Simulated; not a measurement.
**GeSe: electric field gradients with PBE+D3(BJ)-ATM**

The system is GeSe.

```
Se Ge
1.0
     0.00000    2.80845    2.80845
     2.80845    0.00000    2.80845
     2.80845    2.80845    0.00000
Se Ge
1 1
Direct
  0.50000 0.50000 0.50000
  0.00000 0.00000 0.00000
```

Measurements of this composition are mostly on another form, of space group No. 62.

```yaml
Program: an electronic-structure code
Task: electric field gradients
Functional: PBE
Dispersion: D3(BJ)-ATM
Potentials_or_basis: built-in PAW large core
Cutoff: "420 eV (not typed: the program's choice for these potentials)"
k_mesh: 8 × 8 × 8
Occupations: fixed
Spin: no spin polarisation
```

```yaml
Pressure: -0.8 GPa
Band_gap_on_the_k_mesh: 0.13 eV, direct
```

Levels at points of the mesh, in eV from the valence-band top:
| k point | band 6 | band 7 | band 8 | band 9 | band 10 | band 11 | band 12 | band 13 | band 14 |
| --- | --- | --- | --- | --- | --- | --- | --- | --- | --- |
| (0.00, 0.00, 0.00) | -14.95 | -5.52 | -2.36 | -2.36 | -2.36 | 4.04 | 4.04 | 4.04 | 5.96 |
| (0.00, 0.00, -0.50) | -13.47 | -9.56 | -2.11 | -2.11 | 0.00 | 0.13 | 0.59 | 0.59 | 9.36 |
| (0.00, -0.50, -0.50) | -13.16 | -7.38 | -6.43 | -4.21 | -4.21 | 2.78 | 5.59 | 5.59 | 6.91 |

Wall time 2.3 s on 1 thread of Arm Neoverse V1, on a shared host, peak memory 0.32 GiB.

Caveat: this set keeps more shells in the core, which shifts pressures and gaps. A k mesh can miss the band edges.
